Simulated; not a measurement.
## Coordination and O-17 quadrupole coupling in VAgO3

Cell: a computed structure from the Materials Project (it need not be an observed phase), atoms as given.

```cif
data_VAgO3
_symmetry_space_group_name_H-M 'C2/c'
_symmetry_Int_Tables_number 15
_cell_length_a 10.5175
_cell_length_b 9.8942
_cell_length_c 5.4718
_cell_angle_alpha 90.000
_cell_angle_beta 102.334
_cell_angle_gamma 90.000
loop_
_atom_site_label
_atom_site_type_symbol
_atom_site_symmetry_multiplicity
_atom_site_Wyckoff_symbol
_atom_site_fract_x
_atom_site_fract_y
_atom_site_fract_z
V V 8 f 0.8060 0.9148 0.7167
Ag5 Ag 4 e 0.5000 0.7324 0.7500
Ag6 Ag 4 e 0.5000 0.9118 0.2500
O9 O 8 f 0.6301 0.2719 0.6505
O10 O 8 f 0.1416 0.0536 0.5711
O13 O 8 f 0.6428 0.9091 0.6569
```

One atom of each set is listed; the run and its k-mesh use a cell of 20 atoms with edges of 7.22, 7.22, 5.47 Å.

Level of theory: DFT, PBE, plane waves and PAW, scalar-relativistic, 420 eV cutoff, Γ-centred 3×3×4 k-points, Fermi–Dirac smearing 0.02 eV.

Q(O-17) = -25.58 mb.

(1) Order the O environments from the weakest to the strongest quadrupole coupling.
A. O9: 1 V at 1.66 Å; also 2 Ag at 2.32–2.41 Å
B. O13: 1 V at 1.68 Å; also 3 Ag at 2.41–2.45 Å
C. O10: 2 V at 1.80–1.81 Å, angle 126°; also 1 Ag at 2.63 Å

## Answers

(1) B (1.91 MHz, η = 0.13), C (2.20 MHz, η = 0.45), A (2.75 MHz, η = 0.23).

Timing: the run behind this (20 atoms in its input) took 30 s (wall time) on one thread of Intel Xeon 6975P-C (Granite Rapids). The command was `dft run input.yaml --threads 1 --pin off --max-ram 2560MiB --backend cpu --events-out ev --progress --plain --runs-dir out`. The host was shared with other jobs. The program was a development build.
